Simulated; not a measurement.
Crystal: LaP.

```
CELL_PARAMETERS angstrom
0.00000 3.01250 3.01250
3.01250 0.00000 3.01250
3.01250 3.01250 0.00000
ATOMIC_POSITIONS crystal
La 0.00000 0.00000 0.00000
P 0.50000 0.50000 0.50000
```

Base run:

```yaml
Program: an electronic-structure code
Functional: PBEsol
Potentials_or_basis: all-electron LAPW, scalar-relativistic
Cutoff: 152 eV (chosen from the basis error)
Basis_error_allowed: 0.001 eV/atom
k_mesh: 8 × 8 × 8
Occupations: fermi-dirac, width 0.05 eV
Spin: no spin polarisation
Hubbard_terms: La f U = 8 eV
```

Its results: band gap on the k mesh none (metal or under the smearing width); pressure -0.8 GPa.

Task: The run is repeated on the same cell with these changes: hubbard terms from La f U = 8 eV to La f U = 4 eV. What comes out?

Result: Band gap on the k mesh none (metal or under the smearing width); pressure -1.3 GPa.

Caveats: U is the effective U less J, on atomic orbitals that reach past the spheres; U without spin polarisation on a metal has little footing; the U is typed as a test and isn't derived for this compound.

Of two timed runs behind this (inputs of 2 atoms), the shorter needed 3.6 s of wall time and the longer 3.8 s, on 2 threads of Arm Neoverse V2. The hosts were shared, so the times are rough. The program was a development build.
